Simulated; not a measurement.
InSe: the effect of functional

The system is InSe.

```
CELL_PARAMETERS angstrom
1.98658 1.14695 8.38335
-1.98658 1.14695 8.38335
0.00000 -2.29390 8.38335
ATOMIC_POSITIONS crystal
In 0.88860 0.88860 0.88860
In 0.00000 0.00000 0.00000
Se 0.17190 0.17190 0.17190
Se 0.38350 0.38350 0.38350
```

The cell isn't the ideal one: volume scaled by 0.98.

Alike in all runs:

| Item | Value |
| --- | --- |
| Program | unnamed code |
| Task | single point |
| Potentials or basis | all-electron LAPW, scalar-relativistic |
| Cutoff | 256 eV (chosen from the basis error) |
| Basis error allowed | 0.002 eV/atom |
| k mesh | 8 × 8 × 8 |
| Occupations | fermi-dirac, width 0.05 eV |
| Spin | no spin polarisation |

```tsv
functional	gap on the mesh (eV)	pressure (GPa)	largest force (eV/Å)
LDA	0.27	-0.5	0.32
PBEsol	?	?	?
r2SCAN	0.94	2.3	0.32
```

Q: What does the run with functional PBEsol give?

A: gap on the mesh 0.40 eV; pressure 1.3 GPa; largest force 0.38 eV/Å.

Caveats: spin-orbit coupling is left out, which moves the levels of the heavy elements.

A k mesh can miss the band edges.

Wall time of the runs with 4 atoms in the input: LDA single point, 56 s; PBEsol single point, 64 s; r2SCAN single point, 67 s. They ran on 2 threads of Intel Xeon Platinum 8375C (Ice Lake). Each time covers all that its run computed. The hosts were shared, so the times are rough. The program was a development build.
